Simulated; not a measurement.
CrB4:

```
Cr B
1.0
    -1.43585    2.37410    2.74280
     1.43585   -2.37410    2.74280
     1.43585    2.37410   -2.74280
Cr B
1 4
Cartesian
  0.0000 0.0000 0.0000
  0.0000 0.9178 1.8876
  1.4359 1.4563 0.8552
  0.0000 0.9178 3.5980
  1.4359 1.4563 -0.8552
```

Base run:

```yaml
Program: an electronic-structure code
Functional: PBEsol
Potentials_or_basis: built-in PAW
Cutoff: "420 eV (not typed: the program's choice for these potentials)"
k_mesh: 9 × 9 × 9
Occupations: fermi-dirac, width 0.05 eV
Spin: collinear spin, ferromagnetic start
Starting_moments: "[0.8, 0.0, 0.0, 0.0, 0.0] μB"
Fixed_moment: 0.8 μB
```

Its results: pressure -4.3 GPa; site moments Cr +0.61; B +0.01 μB; largest force 0.656 eV/Å.

Task: The run is repeated on the same cell with these changes: fixed moment from 0.8 μB to 1.5 μB; moments at the start from [0.8, 0.0, 0.0, 0.0, 0.0] to [1.5, 0.0, 0.0, 0.0, 0.0]. What comes out?

Result: Pressure 1.1 GPa; site moments Cr +1.16; B +0.01 μB; largest force 0.714 eV/Å.

Caveats: the total moment is fixed, so each spin has its own Fermi level; a cell with one magnetic atom can't hold antiferromagnetic order, which such compounds often take; the PAW data sets come from PBE, with cores solved anew for the run's functional, which leaves a small shift of forces and pressure; the thresholds are loose for stress.

Cost: of two timed runs behind this (PBEsol single point; inputs of 5 atoms), the shorter took 17 s of wall time and the longer 19 s, on 2 threads of Intel Xeon at 2.5 GHz (Skylake/Cascade Lake). Launch command: `dft run input.yaml --threads 2 --pin off --max-ram 5632MiB --backend cpu --events-out ev --progress --plain --runs-dir out`. The hosts were shared with other jobs. The program was a development build.
